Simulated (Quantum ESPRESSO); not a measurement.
# Ta2Se under changes of volume

One of the cells (18.665 Å³/atom); the others are scaled copies at fixed shape and fractional positions:

```
CELL_PARAMETERS angstrom
3.37500 0.00000 0.00000
0.00000 3.37500 0.00000
0.00000 0.00000 9.83200
ATOMIC_POSITIONS crystal
Ta 0.00000 0.50000 0.92240
Ta 0.50000 0.00000 0.07760
Ta 0.00000 0.50000 0.24470
Ta 0.50000 0.00000 0.75530
Se 0.00000 0.50000 0.63350
Se 0.50000 0.00000 0.36650
```

| Property | Result |
| --- | --- |
| Program | Quantum ESPRESSO 7.5 |
| Functional | LDA |
| Potentials or basis | GBRV 1.5 LDA |
| Cutoff | 762 eV |
| Density cutoff | 6095 eV |
| k mesh | 8 × 8 × 3 |
| Occupations | fermi-dirac, width 0.05 eV |
| Spin | no spin polarisation |

```csv
volume (Å³/atom),energy over the lowest point (meV/atom),pressure (GPa),largest force (eV/Å)
17.546,5.95,4.6,0.374
17.919,0.00,0.5,0.245
18.292,3.28,-3.3,0.214
18.665,?,?,?
19.039,33.87,-9.7,0.473
19.412,59.57,-12.4,0.644
19.785,91.25,-14.8,0.801
```

**Question.** What does the run at 18.665 Å³/atom give?

**Answer.** Energy over the lowest point 14.86 meV/atom; pressure -6.7 GPa; largest force 0.288 eV/Å.

Worked out: A Birch-Murnaghan fit of order 3 (a polynomial in V^(-2/3)) to the other rows has its minimum at 17.97 Å³/atom with B0 = V·E''(V) = 188 GPa and B' = 4.2 at fixed shape and positions, which overstates the stiffness. It gives 14.83 meV/atom at 18.665 Å³/atom, against the run's 14.86, and -dE/dV = -6.6 GPa, against -6.7.

Energies are extrapolated to zero smearing.

Cost: 7 timed runs behind this (LDA single point; inputs of 6 atoms) took 80 to 90 s of wall time each (median 88 s), on 2 MPI ranks of Arm Neoverse V2. Launch command: `OMP_NUM_THREADS=1 mpirun -n 2 pw.x -nk 2 -in pw.in > pw.out`. The hosts were shared, so the times are rough.
